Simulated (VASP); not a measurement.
Here is a VASP 6.6.1 calculation.

Contents of INCAR:

```
SYSTEM = SiO2
ALGO     = Normal         ! electronic algorithm
EDIFF    = 1E-6           ! SCF threshold, eV
EDIFFG   = -0.01          ! ionic threshold
ENCUT    = 600            ! plane-wave cutoff, eV
IBRION   = 2              ! ionic algorithm
ISIF     = 3              ! what is computed and relaxed
ISMEAR   = 0              ! smearing method
KPAR     = 2            
LASPH    = .True.         ! aspherical terms in the spheres
LCHARG   = .False.        ! write CHGCAR
LREAL    = .False.        ! projectors in reciprocal space
LWAVE    = .False.        ! write WAVECAR
NELM     = 100            ! most SCF steps
NSW      = 40             ! ionic steps
PREC     = Accurate       ! precision mode
SIGMA    = 0.02           ! smearing width, eV
```

KPOINTS

```
k-points
0
Gamma
  6 6 8
  0 0 0
```

POSCAR

```
SiO2
1.0
    4.2331690000      0.0000000000      0.0000000000
    0.0000000000      4.2331690000      0.0000000000
    0.0000000000      0.0000000000      2.6934950000
Si O
2 4
Direct
    0.0000000000      0.0000000000      0.0000000000
    0.5000000000      0.5000000000      0.5000000000
    0.8068390000      0.1931610000      0.5000000000
    0.3068390000      0.3068390000      0.0000000000
    0.1931610000      0.8068390000      0.5000000000
    0.6931610000      0.6931610000      0.0000000000
```

Potentials or basis: VASP PAW LDA potentials, release 64 (Si, O).

Launch:

```bash
$ cat potpaw_LDA.64/Si/POTCAR potpaw_LDA.64/O/POTCAR > POTCAR
$ mpirun -np 2 vasp_std > vasp.out
```

**Question.** Estimate the space group after relaxing (to 0.05 Å).

**Answer.** P4_2/mnm (No. 136).

**Question.** Estimate the relaxed cell.

**Answer.** a = 4.154 Å, b = 4.154 Å, c = 2.666 Å, α = 90.00°, β = 90.00°, γ = 90.00°.

**Question.** Predict the relaxed volume.

**Answer.** 7.67 Å³/atom.

**Question.** Estimate the band gap on the k mesh.

**Answer.** 5.78 eV, direct.

Forces in eV/Å, atoms in the order of the input:
```
Si   0.000  0.000  0.000
Si   0.000  0.000  0.000
O    0.004 -0.004  0.000
O    0.004  0.004  0.000
O   -0.004  0.004  0.000
O   -0.004 -0.004  0.000
```

A k mesh can miss the band edges.

Time and hardware: the LDA cell relaxation behind this (6 atoms in its input) took 40 s (wall time) on 2 MPI ranks of Intel Xeon Platinum 8559C (Emerald Rapids). The host was shared with other jobs, which can slow a run.
